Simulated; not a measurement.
Crystal: MnS.

```xyz
2
Lattice="0.0000 2.6045 2.6045 2.6045 0.0000 2.6045 2.6045 2.6045 0.0000" Properties=species:S:1:pos:R:3 pbc="T T T"
Mn    0.0000    0.0000    0.0000
S     2.6045    2.6045    2.6045
```

| Item | Value |
| --- | --- |
| Program | unnamed code |
| Task | relaxation of cell and atoms |
| Functional | revPBE |
| Dispersion | D4 |
| Potentials or basis | all-electron LAPW, scalar-relativistic |
| Basis error allowed | 0.001 eV/atom |
| k mesh | 9 × 9 × 9 |
| Occupations | fermi-dirac, width 0.05 eV |
| Spin | collinear spin, ferromagnetic start |
| Starting moments | [4.0, 0.0] μB |

At the start: volume 17.67 Å³/atom.

Question: How do energy, volume and symmetry change on relaxing?

Answer: Over 6 steps the energy falls by 52.6 meV/atom and the volume is 14.99 Å³/atom (-15.1 %); space group Fm-3m (No. 225, to 0.05 Å); moment 4.13 μB per cell.

The path:
```tsv
step	energy change (eV)	largest force (eV/Å)	volume (Å³)
1	0.0000	0.0000	35.33
2	-0.0788	0.0000	32.79
3	-0.1043	0.0000	30.65
4	-0.1051	0.0000	30.29
5	-0.1052	0.0000	29.99
6	-0.1052	0.0000	29.99
```

Final structure:
```
Mn S
1.0
     0.00000    2.46592    2.46592
     2.46592    0.00000    2.46592
     2.46592    2.46592    0.00000
Mn S
1 1
Cartesian
  0.0000 0.0000 0.0000
  2.4659 2.4659 2.4659
```

Caveat: the volume moved by over 15 %; the volume moved by -15 % from the deposited cell, more than functionals usually miss; a cell with one magnetic atom can't hold antiferromagnetic order, which such compounds often take.

The revPBE+D4 cell relaxation behind this (2 atoms in its input) took 31 s of wall time on 2 threads of Arm Neoverse V2, with a peak memory of 0.41 GiB. Command: `dft run input.yaml --threads 2 --pin off --max-ram 6144MiB --backend cpu --events-out ev --progress --plain --runs-dir out`. The host was shared, and the program was a development build.
